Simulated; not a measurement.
# HfPbO3 (Pm-3m): single point with PBEsol

Aim: the single point of HfPbO3 with PBEsol.

Program: an electronic-structure code. These are calculated values, not measurements. Logs are shortened: lines on timing, memory, paths and dates and some standing lists are left out, and cuts for length are marked.

**1. The crystal as given**

It takes space group Pm-3m (No. 221, cubic). The conventional cell has a = 4.155 Å, b = 4.155 Å, c = 4.155 Å, α = 90.00°, β = 90.00°, γ = 90.00°. Pb (site symmetry m-3m) is surrounded by 12 O at 2.94 Å. Around Hf (site symmetry m-3m) lie 6 O at 2.08 Å. O (site symmetry 4/mmm) is surrounded by 2 Hf at 2.08 Å.

The cell comes from a database or a generator and needn't be the stable form of this composition.

**2. Single point, PBEsol**

Contents of input.yaml:

```yaml
crystal:
  lattice:
    - [4.155481, 0.0, 0.0]
    - [0.0, 4.155481, 0.0]
    - [0.0, 0.0, 4.155481]
  atoms:
    - { symbol: Pb, position: [0.0, 0.0, 0.0] }
    - { symbol: Hf, position: [0.5, 0.5, 0.5] }
    - { symbol: O, position: [0.5, 0.5, 0.0] }
    - { symbol: O, position: [0.5, 0.0, 0.5] }
    - { symbol: O, position: [0.0, 0.5, 0.5] }
kpoints:
  mp_grid: { grid: [4, 4, 4] }
scf:
  occupations: { method: fermi_dirac, width: 0.03 }
hamiltonian:
  xc: pbesol
  pseudopotentials: { kind: all_electron, lapw: { basis_error: 0.002 } }
output:
  forces: true
  stress: true
  eigenvalues: true
```

Potentials or basis: all-electron LAPW, scalar-relativistic.

Started as:

```bash
$ dft run input.yaml --threads 4 --pin off --max-ram 12288MiB --backend cpu --events-out ev --progress --plain --runs-dir out
```

What it wrote:

```text
Warning: RAYON_NUM_THREADS=4 ignored (pool sized by the plan → 4); use --threads N
LAPW: plane waves up to 10.208 Å⁻¹, error target 2.0e-3 eV per atom; small_component_spin mean_spin; O in spheres of 0.883 Å, 8 of its electrons in bands, Dirac shells []; Hf in spheres of 1.194 Å, 44 of its electrons in bands, Dirac shells []; Pb in spheres of 1.194 Å, 46 of its electrons in bands, Dirac shells [] (how accurate: hamiltonian.pseudopotentials.lapw.basis_error, Limitations)
Engine: dft, x86_64-unknown-linux-gnu
Pseudopotentials: kind: all_electron
Pseudopotential: Pb, LAPW, valence charge 46, lapw/all_electron/scalar/gaussian/Pb, Koelling and Harmon's equation, gaussian nucleus
Pseudopotential: Hf, LAPW, valence charge 44, lapw/all_electron/scalar/gaussian/Hf, Koelling and Harmon's equation, gaussian nucleus
Pseudopotential: O, LAPW, valence charge 8, lapw/all_electron/scalar/gaussian/O, Koelling and Harmon's equation, gaussian nucleus
Functional definition: PBEsol
  exchange = pbesol_x
  correlation = pbesol_c
Crystal: 5 atoms, lattice volume = 71.757 Å³
Basis set: ecut = 397.0064667696595 eV, 1309 PW (Γ), exchange–correlation at level 2
Bands: 69, of which v1, the nominal top of the filled ones, is band 57 counted from 1 (56 counted from 0)
Symmetry: 48 space group operations
Space group: Pm-3m (ITA 221), of the structure as read, at distance tolerance 4.2e-5 Å
k-points: 10 of 64
Non-local potential: Pb, projectors of the file, none
Non-local potential: Hf, projectors of the file, none
Non-local potential: O, projectors of the file, none
Initial density: superposition of atomic densities (chi_scale 0.1, normalization cell, long waves kept (reshape's long-wave potential 0.02 eV rms))
Initial wavefunctions: plane waves of lowest kinetic energy (no species holds an atomic orbital)
Functional: x = pbesol(κ = 0.804, μ = 0.12345679012345678), c = pbesol(β = 0.046)
iter 1 solved again at ethr=1.28e-2 eV; its pass at ethr=1.00e-1 eV (dr2=1.46e1 eV) is discarded
SCF iter   1: F=—  HF=-984178.870312 eV  |F-HF|=—  |Δ(HF+E_count)|=         —  Δρ=1.24e-1  dr2=1.46e1  ethr=1.28e-2  ⟨swp⟩=2.0  Hψ=4212  notcnv=0
preconditioner: auto → Resta (q_TF=auto, 2.947 Å⁻¹)  ε∞=3.8  [insulator: Δε(μ)=4.531 eV  Ē_g=19.739 eV  σ=0.030 eV  W_gap=1.00  n_scr=26 (ndim 8)  ℏωp=32.8 eV  f_vac=0.037  D(μ)=0.00/eV (n_scr^D=0)  ε∞_Penn≈3.8]
iter 2 solved again at ethr=5.44e-4 eV; its pass at ethr=1.28e-2 eV (dr2=6.20e-1 eV) is discarded
SCF iter   2: F=—  HF=-984173.261609 eV  |F-HF|=—  |Δ(HF+E_count)|=    5.61e0  Δρ=3.04e-2  dr2=6.20e-1  ethr=5.44e-4  ⟨swp⟩=2.1  Hψ=3473  notcnv=0
SCF iter   3: F=—  HF=-984172.705316 eV  |F-HF|=—  |Δ(HF+E_count)|=   5.56e-1  Δρ=2.86e-2  dr2=1.03e0  ethr=5.44e-4  ⟨swp⟩=3.0  Hψ=2203  notcnv=0
SCF iter   4: F=—  HF=-984172.590641 eV  |F-HF|=—  |Δ(HF+E_count)|=         —  Δρ=6.09e-3  dr2=3.42e-2  ethr=5.44e-4  ⟨swp⟩=3.0  Hψ=2089  notcnv=0  defer=1
the basis was enlarged: its passes take 235.8 KiB over the memory plan, 4 of 4 planned eigensolver slots
SCF iter   5: F=—  HF=-984172.413023 eV  |F-HF|=—  |Δ(HF+E_count)|=   1.78e-1  Δρ=6.38e-3  dr2=2.80e-2  ethr=3.00e-5  ⟨swp⟩=3.1  Hψ=2222  notcnv=0
SCF iter   6: F=—  HF=-984172.405123 eV  |F-HF|=—  |Δ(HF+E_count)|=   7.90e-3  Δρ=2.06e-3  dr2=5.51e-3  ethr=2.46e-5  ⟨swp⟩=3.0  Hψ=2154  notcnv=0
SCF iter   7: F=—  HF=-984172.403723 eV  |F-HF|=—  |Δ(HF+E_count)|=   1.40e-3  Δρ=8.22e-4  dr2=8.28e-4  ethr=4.83e-6  ⟨swp⟩=2.0  Hψ=2011  notcnv=0
SCF iter   8: F=—  HF=-984172.403498 eV  |F-HF|=—  |Δ(HF+E_count)|=   2.25e-4  Δρ=1.17e-4  dr2=1.50e-5  ethr=7.27e-7  ⟨swp⟩=2.1  Hψ=2012  notcnv=0
SCF iter   9: F=—  HF=-984172.403480 eV  |F-HF|=—  |Δ(HF+E_count)|=   1.79e-5  Δρ=4.27e-5  dr2=1.25e-6  ethr=1.31e-8  ⟨swp⟩=2.9  Hψ=2041  notcnv=0
SCF iter  10: F=-984172.403480 eV  HF=-984172.403480 eV  |F-HF|=6.40e-9  |Δ(HF+E_count)|=   4.28e-7  Δρ=9.18e-6  dr2=5.82e-8  ethr=1.10e-9  ⟨swp⟩=3.0  Hψ=2036  notcnv=0
SCF 1 converged in 10 iterations: F = -984172.403480 eV  dr2 = 5.82e-8
SCF converged after 10 iterations
Free energy (F): -984172.403480 eV
Harris-Foulkes:  -984172.403480 eV  (|F-HF|=6.40e-9)
Internal energy: -984172.403480 eV  (E = F + TS)
E sigma→0 (E₀):  -984172.403480 eV
Fermi energy:    14.346782 eV
--- Per-component energies (eV) ---
  E_band       = -13961.437361
  E_kinetic    = 1117147.325444
  E_xc         = -19395.821391
  E_electrostatic = -2081923.907534  (all electrons and nuclei)
  E_smearing   = -0.000000  (= −TS)
  E_closure    = 0.000000  (closes the sum)
  E_atoms      = -984132.275284  (free atoms, spherical and without spin; not in F)
  Σ components = -984172.403480   (vs F -984172.403480, Δ=0.00e0)
  Basis errors (estimates in eV, not in F): energy 8.7e-4 per atom: plane waves 7.9e-4 (4.7e-4 summed), levels above the bands 6.7e-180, relativity 1.3e-7, radial functions 8.1e-5, core shells 7.0e-7; eigenvalues (radial functions only) 1.0e-4; not estimated: angular momenta, meshes, grids; target (lapw.basis_error) 2.0e-3; muffin-tin radii O 0.883 Å, Hf 1.194 Å, Pb 1.194 Å
--- Forces (eV/Å), atoms counted from 1 ---
  atom   1  Pb     0.00000000    -0.00000000    -0.00000000
  atom   2  Hf     0.00000000     0.00000000    -0.00000000
  atom   3  O     -0.00000000     0.00000000     0.00000000
  atom   4  O      0.00000000    -0.00000000    -0.00000000
  atom   5  O     -0.00000000    -0.00000000     0.00000000
  max |Σ_I F_I| component: 1.89e-29 eV/Å
--- Stress (GPa, compression-positive) ---
       -4.317662       0.000000       0.000000
        0.000000      -4.317662       0.000000
        0.000000       0.000000      -4.317662
  P = ⅓ Tr σ = -4.3177 GPa (-43.177 kbar)
--- Band table (eV; the first three rows and the last of 10) ---
  k-point 0: bands = ["-490.7537", "-488.8461", "-488.8461", "-488.8461", "-382.6506", "-382.6506", "-382.6496", "-382.6496", "-382.6496", "-357.6487", "-357.6487", "-357.6487", "-185.7537", "-185.7537", "-185.7537", "-185.7311", "-185.7311", "-125.2368", "-114.2960", "-114.2960", "-114.2960", "-114.2954", "-114.2954", "-114.2954", "-114.2947", "-67.0267", "-67.0267", "-67.0267", "-46.6268", "-15.4412", "-15.4412", "-15.4412", "-3.8094", "-3.1346", "-3.1346", "-2.4769", "-2.4769", "-2.4769", "-2.3140", "-2.3140", "3.4735", "3.4735", "3.4735", "3.5116", "3.5116", "3.5116", "3.5135", "6.9596", "10.4694", "10.4694", "10.4694", "12.2201", "12.2201", "12.2201", "12.7861", "12.7861", "12.7861", "17.3133", "17.3133", "17.3133", "19.5932", "19.5932", "19.5932", "21.4855", "21.4855", "22.7783", "22.7783", "23.2605", "29.7015"]
  k-point 1: bands = ["-490.7537", "-488.8461", "-488.8461", "-488.8461", "-382.6506", "-382.6506", "-382.6496", "-382.6496", "-382.6496", "-357.6487", "-357.6487", "-357.6487", "-185.7537", "-185.7537", "-185.7537", "-185.7311", "-185.7311", "-125.2368", "-114.2960", "-114.2960", "-114.2960", "-114.2954", "-114.2954", "-114.2954", "-114.2947", "-67.0268", "-67.0267", "-67.0267", "-46.6265", "-15.5113", "-15.4392", "-15.4392", "-3.5977", "-3.0500", "-2.9138", "-2.4872", "-2.4872", "-2.4760", "-2.4033", "-2.2529", "3.4761", "3.4761", "3.5073", "3.5111", "3.5135", "3.5163", "3.5163", "6.5320", "10.2400", "10.5697", "10.5697", "11.8168", "11.8168", "12.0950", "12.1997", "12.7240", "12.7240", "17.3363", "17.3412", "18.1781", "18.1781", "19.5515", "19.5515", "21.6884", "23.0120", "23.3159", "23.6451", "26.0568", "28.0542"]
  k-point 2: bands = ["-490.7537", "-488.8461", "-488.8461", "-488.8461", "-382.6506", "-382.6506", "-382.6496", "-382.6496", "-382.6496", "-357.6487", "-357.6487", "-357.6487", "-185.7537", "-185.7537", "-185.7537", "-185.7311", "-185.7311", "-125.2368", "-114.2960", "-114.2960", "-114.2960", "-114.2954", "-114.2954", "-114.2954", "-114.2947", "-67.0268", "-67.0267", "-67.0267", "-46.6261", "-15.5793", "-15.4372", "-15.4372", "-3.4457", "-2.9307", "-2.6838", "-2.5273", "-2.4974", "-2.4974", "-2.4750", "-2.1000", "3.4784", "3.4784", "3.5106", "3.5134", "3.5216", "3.5216", "3.5569", "6.2153", "9.0566", "10.6619", "10.6619", "11.4580", "11.4580", "11.9771", "12.7515", "12.7515", "13.1320", "15.4884", "17.3697", "18.3269", "18.3269", "20.3248", "20.3248", "21.8004", "23.5109", "24.1356", "25.6801", "26.2125", "26.9923"]
  k-point 9: bands = ["-490.7537", "-488.8461", "-488.8461", "-488.8461", "-382.6506", "-382.6506", "-382.6496", "-382.6496", "-382.6496", "-357.6487", "-357.6487", "-357.6487", "-185.7537", "-185.7537", "-185.7537", "-185.7311", "-185.7311", "-125.2368", "-114.2960", "-114.2960", "-114.2960", "-114.2954", "-114.2954", "-114.2954", "-114.2947", "-67.0268", "-67.0268", "-67.0268", "-46.6248", "-15.5692", "-15.5692", "-15.5692", "-2.8260", "-2.8260", "-2.8260", "-2.4468", "-2.4468", "-1.8605", "-1.8605", "-1.8605", "3.5069", "3.5290", "3.5290", "3.5290", "3.6055", "3.6055", "3.6055", "7.2416", "8.6192", "8.6192", "8.6192", "8.7075", "9.3354", "9.3354", "13.1473", "13.1473", "13.1473", "18.8600", "18.8600", "18.8600", "21.1061", "21.1061", "21.1061", "23.5433", "23.5433", "23.5433", "26.7612", "26.7612", "26.9730"]
```

Wall time 5 s (4 threads of Intel Xeon 6975P-C (Granite Rapids), shared host); peak memory 0.55 GiB.

What came out:

| Property | Result |
| --- | --- |
| Free energy | -984172.4035 eV |
| Pressure | -4.3 GPa |
| Band gap on the k mesh | 2.32 eV, indirect (least direct gap 2.36 eV) |

Levels at points of the mesh, in eV from the valence-band top:
| k point | band 53 | band 54 | band 55 | band 56 | band 57 | band 58 | band 59 | band 60 | band 61 | band 62 |
| --- | --- | --- | --- | --- | --- | --- | --- | --- | --- | --- |
| (0.00, 0.00, 0.00) | -0.95 | -0.95 | -0.39 | -0.39 | -0.39 | 4.14 | 4.14 | 4.14 | 6.42 | 6.42 |
| (0.00, 0.00, -0.50) | -1.71 | -1.19 | -0.42 | -0.42 | -0.04 | 2.32 | 4.20 | 5.15 | 5.15 | 7.15 |
| (0.00, -0.50, -0.50) | -2.05 | -2.05 | -1.57 | -0.97 | 0.00 | 4.31 | 4.41 | 4.41 | 6.45 | 6.45 |
| (-0.50, -0.50, -0.50) | -3.84 | -3.84 | -0.02 | -0.02 | -0.02 | 5.69 | 5.69 | 5.69 | 7.93 | 7.93 |

Caveat: spin-orbit coupling is left out, which as a rule narrows the gap of such compounds by several tenths of an eV.
